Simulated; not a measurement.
Nb3Au:

```
Au Nb
1.0
     1.73914   -2.20603    0.00000
     1.73914    2.20603    0.00000
     0.00000    0.00000    9.35246
Au Nb
1 3
Direct
  0.00000 0.00000 0.00000
  0.50000 0.50000 0.24810
  0.00000 0.00000 0.50000
  0.50000 0.50000 0.75190
```

The cell comes from a database or a generator and needn't be the stable form of this composition.

Base run:

| Item | Value |
| --- | --- |
| Program | unnamed code |
| Functional | PBEsol |
| Potentials or basis | all-electron LAPW, scalar-relativistic |
| Cutoff | 245 eV |
| Density cutoff | 979 eV |
| Basis error allowed | 0.002 eV/atom |
| k mesh | 10 × 10 × 3 |
| Occupations | fermi-dirac, width 0.05 eV |
| Spin | no spin polarisation |

Its results: pressure -6.7 GPa; largest force 0.072 eV/Å.

After a change of settings the same cell gave: pressure -2.1 GPa; largest force 0.069 eV/Å. Which change was it?
A. functional from PBEsol to r2SCAN
B. basis error allowed from 0.002 eV/atom to 0.001 eV/atom
C. functional from PBEsol to LDA

A.

Not every run made on this cell is shown here.

Wall times with 4 atoms in the input: LDA band structure, 35 s; PBEsol band structure, 36 s; r2SCAN band structure, 40 s; PBEsol single point, 57 s. They ran on 2 threads of Arm Neoverse V2 or Intel Xeon 6975P-C (Granite Rapids). Each time covers all that its run computed. The hosts were shared, and the program was a development build.
